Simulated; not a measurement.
Fe3RhN:

```
CELL_PARAMETERS angstrom
3.83944 0.00000 0.00000
0.00000 3.83944 0.00000
0.00000 0.00000 3.83944
ATOMIC_POSITIONS crystal
Rh 0.00000 0.00000 0.00000
Fe 0.50000 0.00000 0.50000
Fe 0.50000 0.50000 0.00000
Fe 0.00000 0.50000 0.50000
N 0.50000 0.50000 0.50000
```

The cell comes from a database or a generator and needn't be the stable form of this composition.

Alike in all runs: program unnamed; functional PBE; potentials or basis built-in PAW; cutoff 420 eV (not typed: the program's choice for these potentials); k mesh 7 × 7 × 7; occupations fermi-dirac, width 0.05 eV.

The same cell was started in several ways:

```tsv
start	free energy over the lowest (meV/atom)	net moment (μB)	site or absolute moments (μB)	gap
no spin polarisation	229.3	-	-	none (metal or under the smearing width)
collinear spin, random start of up to 3.3 μB	0.0	-8.68	Rh -0.94; Fe -2.39; N -0.03	none (metal or under the smearing width)
collinear spin, ferromagnetic start of up to 3 μB	0.0	8.68	Rh +0.94; Fe +2.39; N +0.03	none (metal or under the smearing width)
```

Allowing spin polarisation gains 229 meV/atom. A still lower state may exist.

Caveats: the starting moments weren't kept (some runs).

Run times: 3 timed runs behind this (PBE single point; inputs of 5 atoms) took 0.83 to 9.5 s of wall time each, on 2 threads of Intel Xeon 6975P-C (Granite Rapids). Launch command: `dft run input.yaml --threads 2 --pin off --max-ram 5632MiB --backend cpu --events-out ev --progress --plain --runs-dir out`. The hosts were shared, so the times are rough. The program was a development build.
